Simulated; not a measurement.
# Where the states of Cs3Sb lie

```cif
data_structure
_symmetry_space_group_name_H-M 'Fm-3m'
_symmetry_Int_Tables_number 225
_cell_length_a 9.2456
_cell_length_b 9.2456
_cell_length_c 9.2456
_cell_angle_alpha 90.000
_cell_angle_beta 90.000
_cell_angle_gamma 90.000
_cell_volume 790.31
loop_
_atom_site_label
_atom_site_type_symbol
_atom_site_symmetry_multiplicity
_atom_site_Wyckoff_symbol
_atom_site_fract_x
_atom_site_fract_y
_atom_site_fract_z
_atom_site_occupancy
Cs1 Cs 8 c 0.25000 0.25000 0.75000 1
Cs2 Cs 4 b 0.50000 0.00000 0.00000 1
Sb1 Sb 4 a 0.00000 0.00000 0.00000 1
```

The runs use the primitive cell with vectors (0.000, 4.623, 4.623), (4.623, 0.000, 4.623), (4.623, 4.623, 0.000) Å, to which the k mesh refers.

Symmetry: Fm-3m, No. 225, cubic system. The conventional cell has a = 9.246 Å, b = 9.246 Å, c = 9.246 Å, α = 90.00°, β = 90.00°, γ = 90.00°. Cs (site symmetry -43m) has 4 Cs at 4.00 Å and 4 Sb at 4.00 Å as nearest neighbours. Around Cs (site symmetry m-3m) lie 8 Cs at 4.00 Å. Sb (site symmetry m-3m) has 8 Cs at 4.00 Å as nearest neighbours.

The cell is the one relaxed in the Materials Project (mp-10378), not relaxed further here; entries there can be hypothetical.

No spin–orbit coupling, which matters for the heavy atoms here.

Theory: DFT, LDA, all-electron LAPW, scalar-relativistic.

Numerical set-up: a Γ-centred 5×5×5 k mesh, Fermi–Dirac smearing of 0.03 eV, basis error target 1 meV/atom, no spin polarisation.

States per eV and cell, averaged over 0.4 eV, from -9.7 to 3.3 eV, with energies (bin centres) from the valence-band top; empty bins are left out. The partial columns, the largest 4 alone, are projections on Löwdin-orthogonalised atomic shells (those that the program's projection atoms carry: the occupied ones and, for some elements, an empty d or f shell; other empty shells have no column), summed over atoms of an element. Weights on diffuse s and p shells depend on that basis and aren't pure angular character.

```
E (eV)  total  Cs 5p  Sb 5p  Cs 6s  Sb 5s
  -9.6   5.73   5.40   0.04   0.20   0.08
  -9.2  24.27  23.95   0.11   0.08   0.11
  -7.2   5.00   0.33   0.00   0.30   4.34
  -0.8   4.97   0.12   3.06   1.41   0.06
  -0.4   8.05   0.15   6.73   0.43   0.00
   0.0   1.99   0.04   1.74   0.05   0.00
   0.8   0.02   0.00   0.00   0.01   0.00
   1.2   0.31   0.00   0.02   0.15   0.02
   1.6   5.02   0.08   0.26   2.48   0.08
   2.0   6.08   0.05   0.39   2.08   0.07
   2.4   7.00   0.03   0.36   1.28   0.06
   2.8   8.10   0.03   0.24   0.59   0.04
   3.2   4.22   0.02   0.12   0.40   0.02
```

Problem. Which of the resolved shells contributes most in the top eV of the valence band?

Solution. Sb 5p, with 77 % of all states there; Cs 6s follows with 13 %.

Run time: the run behind this (4 atoms in its input) needed 29 s of wall time on one thread (processor not recorded). The program was a development build.
